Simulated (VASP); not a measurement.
AlPt3:

```xyz
4
Lattice="3.8899 0.0000 0.0000 0.0000 3.8899 0.0000 0.0000 0.0000 3.8899" Properties=species:S:1:pos:R:3 pbc="T T T"
Pt    1.9450    0.0000    1.9450
Pt    1.9450    1.9450    0.0000
Pt    0.0000    1.9450    1.9450
Al    0.0000    0.0000    0.0000
```

The cell comes from a database or a generator and needn't be the stable form of this composition.

Base run:

```yaml
Program: VASP 6.6.1
Functional: r2SCAN
Potentials_or_basis: VASP PAW PBE potentials, release 64 (Pt, Al)
Cutoff: 520 eV
k_mesh: 5 × 5 × 5
Occupations: tetrahedron
Spin: no spin polarisation
Hubbard_terms: Pt d U = 3 eV
```

Its results: band gap on the k mesh none (metal or under the smearing width); pressure -5.8 GPa.

Q: The run is repeated on the same cell with these changes: hubbard terms from Pt d U = 3 eV to Pt d U = 6 eV. What comes out?

A: Band gap on the k mesh none (metal or under the smearing width); pressure -12.9 GPa.

Caveats: the PAW data sets were made with another functional, which shifts forces and pressure a little; U without spin polarisation on a metal has little footing; the U is typed as a test and isn't derived for this compound; tetrahedron occupations give inexact forces and stress in metals.

Timing: of two timed runs behind this (inputs of 4 atoms), the shorter took 81 s of wall time and the longer 1.7 min, on one MPI rank of AMD EPYC 7R13 (Zen 3). Launch command: `mpirun -np 1 vasp_std > vasp.out`. The hosts were shared with other jobs.
